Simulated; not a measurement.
# Does relaxation matter for the field gradients of Sc2Si2O7?

Start: a COD entry, taken as it stands.

Space group C2/m (No. 12); a = 6.5030, b = 8.4980, c = 4.6820 Å, β = 102.77°.

```
site  Wyckoff  site symmetry       x       y       z
  Sc       4g              2  0.5000  0.8094  0.0000
  Si       4i              m  0.2238  0.0000  0.4084
  O5       8j              1  0.2358  0.1576  0.2137
  O9       2c            2/m  0.0000  0.0000  0.5000
 O10       4i              m  0.3934  0.0000  0.7208
```

One atom of each set is listed; the run and its k-mesh use a cell of 11 atoms with edges of 5.35, 5.35, 4.68 Å.

Computed with an electronic-structure code: DFT, PBE, plane waves and PAW, scalar-relativistic, 420 eV cutoff, Γ-centred 4×4×5 k-points, Fermi–Dirac smearing 0.02 eV.

The largest force at the start is 0.43 eV/Å. Relaxing the ions at fixed cell moves them by 0.016 Å at most (atom 11, O) and 0.012 Å rms. End positions:

Sc (0.5000, 0.8091, 0.0000)
Si (0.2254, 0.0000, 0.4078)
O5 (0.2366, 0.1591, 0.2137)
O9 (0.0000, 0.0000, 0.5000)
O10 (0.3960, 0.0000, 0.7221)

```json
{"site": "Sc", "moved (Å)": "0.003", "first shell before": "6 O at 2.08–2.19 Å", "first shell after": "6 O at 2.08–2.18 Å", "V_zz before (10²¹ V/m²)": "3.89", "η before": "0.51"}
{"site": "Si", "moved (Å)": "0.011", "first shell before": "4 O at 1.61–1.63 Å", "first shell after": "4 O at 1.62–1.64 Å", "V_zz before (10²¹ V/m²)": "1.89", "η before": "0.42"}
{"site": "O5", "moved (Å)": "0.014", "first shell before": "1 Si at 1.63 Å, 2 Sc at 2.08–2.19 Å", "first shell after": "1 Si at 1.64 Å, 2 Sc at 2.08–2.18 Å", "V_zz before (10²¹ V/m²)": "4.68", "η before": "0.40"}
{"site": "O9", "moved (Å)": "0.000", "first shell before": "2 Si at 1.61 Å, angle 180°", "first shell after": "2 Si at 1.62 Å, angle 180°", "V_zz before (10²¹ V/m²)": "9.13", "η before": "0.13"}
{"site": "O10", "moved (Å)": "0.016", "first shell before": "1 Si at 1.63 Å, 2 Sc at 2.10 Å", "first shell after": "1 Si at 1.64 Å, 2 Sc at 2.10 Å", "V_zz before (10²¹ V/m²)": "5.48", "η before": "0.87"}
```

**Question.** What are V_zz and η after the relaxation?

**Answer.** 

```
site  V_zz after  η after  change of V_zz
  Sc        3.87     0.55           -0.02
  Si        2.01     0.27           +0.12
  O5        4.85     0.35           +0.17
  O9        9.43     0.10           +0.30
 O10        5.62     0.82           +0.14
```

The largest change of V_zz is on O9, from 9.13 to 9.43. In per cent, |V_zz| changes by 0 on Sc, +6 on Si, +3 to +4 on O (all sites that start above 0.5).

Before: At this cell the PBE pressure is 6 GPa, so with PBE the cell would grow if it were relaxed.
After: At this cell the principal stresses reach 5 GPa in size with PBE, which can matter for small gradients.

Cost: of two timed runs behind this (inputs of 11 atoms), the shorter took 5.5 s of wall time and the longer 12 s, on one thread of AMD EPYC 9R45 (Zen 5). Launch command: `dft run input.yaml --threads 1 --pin off --max-ram 2560MiB --backend cpu --events-out ev --progress --plain --runs-dir out`. The hosts were shared with other jobs. The program was a development build.
